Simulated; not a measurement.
**An input for Co₃O₄**

System: Co₃O₄, the coordinates of a database entry, unrelaxed (space group Fd-3m); the cell holds 14 atoms. Forces or pressure are large there, so the entry is far from the computed equilibrium and may be faulty or of a sample under other conditions. Source: COD entry 9005890; it may be a high-temperature, high-pressure or metastable form.

All numbers below come from DFT, PBE+U, PAW, plane waves, scalar-relativistic (development build ahead of 0.2.0).

```yaml
crystal:
  lattice:
    - [0.0, 4.06445, 4.06445]
    - [4.06445, 0.0, 4.06445]
    - [4.06445, 4.06445, 0.0]
  atoms:
    - { symbol: Co, position: [0.75, 0.75, 0.75], spin: 3.0 }
    - { symbol: Co, position: [0.5, 0.5, 0.5], spin: 3.0 }
    - { symbol: Co, position: [0.125, 0.125, 0.125], spin: 3.0 }
    - { symbol: Co, position: [0.625, 0.125, 0.125], spin: 3.0 }
    - { symbol: Co, position: [0.125, 0.125, 0.625], spin: 3.0 }
    - { symbol: Co, position: [0.125, 0.625, 0.125], spin: 3.0 }
    - { symbol: O, position: [0.888, 0.888, 0.888] }
    - { symbol: O, position: [0.914, 0.362, 0.362] }
    - { symbol: O, position: [0.888, 0.888, 0.336] }
    - { symbol: O, position: [0.362, 0.914, 0.362] }
    - { symbol: O, position: [0.336, 0.888, 0.888] }
    - { symbol: O, position: [0.362, 0.362, 0.362] }
    - { symbol: O, position: [0.888, 0.336, 0.888] }
    - { symbol: O, position: [0.362, 0.362, 0.914] }
magnetization:
  spin_polarized: true
hamiltonian:
  xc: pbe
  pseudopotentials: { kind: paw }
  hubbard: { sites: [{ species: Co, l: d, u_eff: 3.32 }] }
basis:
  ecutwfc: 420
kpoints:
  mp_grid: { grid: [3, 3, 3] }
scf:
  occupations: { method: fermi_dirac, width: 0.05 }
  lower_state_search: "off"
  n_extra_bands: 0
  max_iter: 80
output:
  forces: true
  stress: true
```

A semilocal functional without U tends to delocalise d and f electrons, and can give a metal where the real compound is an insulator. Only one magnetic start was run, with no search, so the state need not be the lowest.

The run was started with:
```sh
dft run input.yaml --threads 2 --pin off --max-ram 5120MiB --backend cpu --events-out ev --progress --plain --runs-dir out
```

Machine: 2 threads of Arm Neoverse N1, on a shared host.

Task: Does the program run this input?

Result: No, it refuses it: inconsistent input (scf.n_extra_bands): n_bands = 75 cannot host the net starting moment |Σ_I m_I| = 18.0000 μB: with N_el = 150 the majority spin channel must hold (N_el + |M|)/2 = 84.0000 electrons at no more than one per band — at least 84 bands (75 bands cap the reachable moment at 2·n_bands − N_el = 0.0000 μB) [...]

Task: What has to change?

Result: The setting at fault is “0 bands beyond the filled ones”: with Fermi–Dirac smearing of 0.05 eV and the automatic number of bands the same cell converges in 19 iterations, ferromagnetic, site moments Co1 2.44, Co2 2.44, Co3 2.63, Co4 2.63, Co5 2.63, Co6 2.63, O7 0.25, O8 0.25, O9 0.25, O10 0.25, O11 0.25, O12 0.25, O13 0.25, O14 0.25 μB, total 18.99 μB per cell, no gap on the k-mesh. Changes that cure it: 12 bands beyond the filled ones (19 iterations).
